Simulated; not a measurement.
BiPd:

```
CELL_PARAMETERS angstrom
4.23000 0.00000 0.00000
-2.11500 3.66329 0.00000
0.00000 0.00000 5.69000
ATOMIC_POSITIONS crystal
Bi 0.66667 0.33333 0.75000
Bi 0.33333 0.66667 0.25000
Pd 0.00000 0.00000 0.50000
Pd 0.00000 0.00000 0.00000
```

Measurements of this composition are mostly on another form, of space group No. 4.

Program: an electronic-structure code. Alike in all runs: task band structure; potentials or basis all-electron LAPW, scalar-relativistic; no spin polarisation; cell as given; k mesh 7 × 7 × 5; cutoff (eV) 238; smearing fermi-dirac 0.05 eV; basis error allowed 0.002 eV/atom.

Problem. Order these runs on this cell by their pressure, lowest first.
A. level LDA
B. level r2SCAN
C. level PBEsol

Solution. A (-2.5 GPa), C (0.4 GPa), B (3.0 GPa).

Not every run made on this cell is shown here.

Cost: 3 timed runs behind this (inputs of 4 atoms) took 61 to 72 s of wall time each, on 2 threads of Intel Xeon at 2.5 GHz (Skylake/Cascade Lake). The hosts were shared, and the program was a development build.
